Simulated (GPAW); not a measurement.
BaPbO3:

```
Pb Ba O
1.0
     4.36222    0.00000    0.00000
     0.00000    4.36222    0.00000
     0.00000    0.00000    4.36222
Pb Ba O
1 1 3
Direct
  0.00000 0.00000 0.00000
  0.50000 0.50000 0.50000
  0.50000 0.00000 0.00000
  0.00000 0.00000 0.50000
  0.00000 0.50000 0.00000
```

The cell comes from a database or a generator and needn't be the stable form of this composition.

Base run:

* Program: GPAW 26.7.0
* Functional: LDA
* Potentials or basis: the program's PAW data sets (release 1.2.1) made for this functional
* Cutoff: 600 eV
* Basis: pw
* k mesh: 5 × 5 × 5
* Occupations: fermi-dirac, width 0.05 eV
* Spin: no spin polarisation

Its results: band gap on the k mesh none (metal or under the smearing width); pressure -12.9 GPa.

The run is repeated on the same cell with these changes: functional from LDA to PBEsol; potentials or basis from the program's PAW data sets (release 1.2.1) made for this functional to PAW data sets generated in the run's folder for this functional. What comes out?

Band gap on the k mesh none (metal or under the smearing width); pressure -9.3 GPa.

Caveats: the cutoff is short for stress and forces, so pressures can be off by a GPa or more.

Wall times with 5 atoms in the input: LDA single point, 14 s; PBEsol single point, 18 s. They ran on one thread of Arm Neoverse V2. This isn't a like-for-like benchmark. The hosts were shared, so the times are rough.
